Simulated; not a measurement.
## Energy ranking of Al3GaN4 structures

Level of theory: DFT PBE, scalar-relativistic, plane waves, PAW. All cells share a 420 eV cutoff and Γ-centred k meshes spaced at most 0.3 Å⁻¹ (0.19 for metals, 2π included).

These are static lattice energies at zero pressure. The comparison covers the computed candidates alone. For metals, differences of a few meV/atom aren't resolved. Weakly bound directions are ill-defined at this level, which has no dispersion term (Al3GaN4 Immm). No run is spin-polarised.

```json
{"#": "1", "started from": "database cell", "space group": "Pm (No. 6)", "atoms": "8", "V (Å³/atom)": "10.9", "ΔE (meV/atom)": "0", "gap on mesh (eV)": "3.37"}
{"#": "2", "started from": "database cell", "space group": "P-43m (No. 215)", "atoms": "8", "V (Å³/atom)": "10.9", "ΔE (meV/atom)": "14", "gap on mesh (eV)": "3.30"}
{"#": "3", "started from": "sites of a reported Sc3FeC4 cell, changed", "space group": "Immm (No. 71)", "atoms": "8", "V (Å³/atom)": "12.5", "ΔE (meV/atom)": "1219", "gap on mesh (eV)": "0.00"}
{"#": "4", "started from": "sites of a reported BaMg4Si3 cell, changed", "space group": "P4/mmm (No. 123)", "atoms": "8", "V (Å³/atom)": "10.6", "ΔE (meV/atom)": "1240", "gap on mesh (eV)": "0.00"}
```

The lowest structure: Space group Pm (No. 6), monoclinic, a = 5.083 Å, b = 3.151 Å, c = 5.455 Å, β = 90.0°. Al on Wyckoff site b (1 atom of the primitive cell) has 4 N at 1.89–1.92 Å; around Al on Wyckoff site b (1 atom of the primitive cell) lie 4 N at 1.91–1.92 Å; Al on Wyckoff site a (1 atom of the primitive cell) is coordinated by 4 N at 1.91–1.92 Å; around Ga lie 4 N at 1.95–1.98 Å; N on Wyckoff site a (1 atom of the primitive cell) has 3 Al at 1.91 Å and 1 Ga at 1.98 Å. Its energy against the elements is -1.132 eV/atom. The zero of energy is the lowest elemental structures computed at the same level (N₂ as a molecule); no fitted shifts are applied.

```cif
data_structure
_symmetry_space_group_name_H-M 'Pm'
_symmetry_Int_Tables_number 6
_cell_length_a 5.0830
_cell_length_b 3.1511
_cell_length_c 5.4554
_cell_angle_alpha 90.000
_cell_angle_beta 90.040
_cell_angle_gamma 90.000
_cell_volume 87.38
loop_
_atom_site_label
_atom_site_type_symbol
_atom_site_symmetry_multiplicity
_atom_site_Wyckoff_symbol
_atom_site_fract_x
_atom_site_fract_y
_atom_site_fract_z
_atom_site_occupancy
Al1 Al 1 b 0.50017 0.50000 0.16730 1
Al2 Al 1 b 0.00064 0.50000 0.83503 1
Al3 Al 1 a 0.00095 0.00000 0.33148 1
Ga1 Ga 1 a 0.49941 0.00000 0.66622 1
N1 N 1 a 0.11009 0.00000 0.66627 1
N2 N 1 b 0.12284 0.50000 0.16717 1
N3 N 1 b 0.62584 0.50000 0.84125 1
N4 N 1 a 0.62367 0.00000 0.32528 1
```

The second: Space group P-43m (No. 215), cubic, a = 4.439 Å. Al has 4 N at 1.91 Å; Ga is coordinated by 4 N at 1.97 Å; N is coordinated by 3 Al at 1.91 Å and 1 Ga at 1.97 Å.

Cost: 12 of the runs behind this took 1.9 s to 20 min of wall time each (median 31 s), on 1 to 4 threads of various AMD EPYC and Arm Neoverse processors (where recorded). Among them: PBE relaxation (2 atoms), 25 s on one thread; PBE cell relaxation (8 runs), 7.3 s to 20 min each on 1 to 4 threads. Launch command of the longest: `dft run input.yaml --threads 1 --pin off --max-ram 2560MiB --backend cpu --events-out ev --progress --plain --runs-dir out`. Each time covers all that its run computed. Some hosts were shared with other jobs. The program was a development build.
